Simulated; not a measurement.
2 trial structures of VInO4

2 cells of VInO4 were relaxed with r2SCAN in a PAW code. Spin-unpolarised throughout; all numbers are computed.

database P2/c (12 atoms):
```
CELL_PARAMETERS angstrom
4.73738 0.00000 0.01944
0.00000 5.63130 0.00000
-0.20556 0.00000 4.93753
ATOMIC_POSITIONS crystal
V 0.00000 0.81905 0.25000
V 0.00000 0.18095 0.75000
In 0.50000 0.29946 0.25000
In 0.50000 0.70054 0.75000
O 0.21034 0.09675 0.45598
O 0.78966 0.09675 0.04402
O 0.78966 0.90325 0.54402
O 0.21034 0.90325 0.95598
O 0.24850 0.62353 0.38900
O 0.75150 0.62353 0.11100
O 0.75150 0.37647 0.61100
O 0.24850 0.37647 0.88900
```

database Cmcm (12 atoms):
```
CELL_PARAMETERS angstrom
2.87248 -4.26143 0.00000
2.87248 4.26143 0.00000
0.00000 0.00000 6.64401
ATOMIC_POSITIONS crystal
V 0.64009 0.35991 0.25000
V 0.35991 0.64009 0.75000
In 0.00000 0.00000 0.50000
In 0.00000 0.00000 0.00000
O 0.24802 0.75198 0.54575
O 0.75198 0.24802 0.04575
O 0.75198 0.24802 0.45425
O 0.24802 0.75198 0.95425
O 0.73211 0.78175 0.75000
O 0.26789 0.21825 0.25000
O 0.78175 0.73211 0.25000
O 0.21825 0.26789 0.75000
```

Energies are counted from the lowest cell, each relaxed with the functional named (k spacing about 0.3 1/Å); gaps are on the r2SCAN cells (d direct, i indirect).
```tsv
structure	space group	volume (Å³/atom)	E, r2SCAN (meV/atom)	E, PBE (meV/atom)	gap, PBE (eV)	gap, r2SCAN (eV)	gap, HSE06 (eV)	gap, PBE0 (eV)
database P2/c (12 atoms)	P2/c	10.98	57	96	1.68 d (Z)	1.98 d (Z)	3.04 d (Z)	3.78 d (Z)
database Cmcm (12 atoms)	Cmcm	13.55	0	0	3.17 d (Y)	3.60 d (Y)	4.71 d (Y)	5.48 d (Y)
```

Among these cells the lowest with r2SCAN is database Cmcm (12 atoms), 57 meV an atom below the next, database P2/c (12 atoms). Other structures, not computed here, could lie lower. PBE agrees on the lowest cell.

Against database Cmcm (12 atoms) (HSE06 gap 4.71 eV): database P2/c (12 atoms) -1.67 eV at -19.0 % volume.

No spin-orbit coupling is included; it can move band edges with weight on the heavy atoms by tenths of an eV.

The meshes of the hybrids are coarse, so their gaps aren't converged to the digits shown.

Run times: 13 timed runs behind this (inputs of 12 atoms) needed 6.4 s to 1.9 min of wall time each (median 42 s), on 2 to 4 threads of AMD EPYC 7R13 (Zen 3) or Intel Xeon 6975P-C (Granite Rapids), plus one NVIDIA H100 GPU for 6 of the runs. Among them: PBE band structure (2 runs), 6.8 to 9.2 s each on 2 to 4 threads, plus one NVIDIA H100 GPU for one of the runs; PBE0 single point (2 runs), 69 s to 1.9 min each on 2 to 4 threads, plus one NVIDIA H100 GPU for one of the runs. Each time covers all that its run computed. The hosts were shared, so the times are rough. The program was a development build.
